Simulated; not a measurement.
## Cu3Pt: the effect of functional

Crystal: Cu3Pt.

```
Pt Cu
1.0
     3.63426    0.00000    0.00000
     0.00000    3.63426    0.00000
     0.00000    0.00000    3.63426
Pt Cu
1 3
Direct
  0.00000 0.00000 0.00000
  0.50000 0.50000 0.00000
  0.50000 0.00000 0.50000
  0.00000 0.50000 0.50000
```

The cell isn't the ideal one: volume scaled by 0.94.

Alike in all runs:

| Quantity | Value |
| --- | --- |
| Program | unnamed code |
| Task | single point |
| Potentials or basis | all-electron LAPW, scalar-relativistic |
| Cutoff | 284 eV (chosen from the basis error) |
| Basis error allowed | 0.002 eV/atom |
| k mesh | 7 × 7 × 7 |
| Occupations | fermi-dirac, width 0.05 eV |
| Spin | no spin polarisation |

| functional | pressure (GPa) |
| --- | --- |
| LDA | -0.7 |
| PBEsol | ? |
| r2SCAN | 8.8 |

Question: What does the run with functional PBEsol give?

Answer: Pressure 6.0 GPa.

Timing: 3 timed runs behind this (inputs of 4 atoms) took 17 to 22 s of wall time each, on 2 threads of Intel Xeon Platinum 8375C (Ice Lake). The hosts were shared, and the program was a development build.
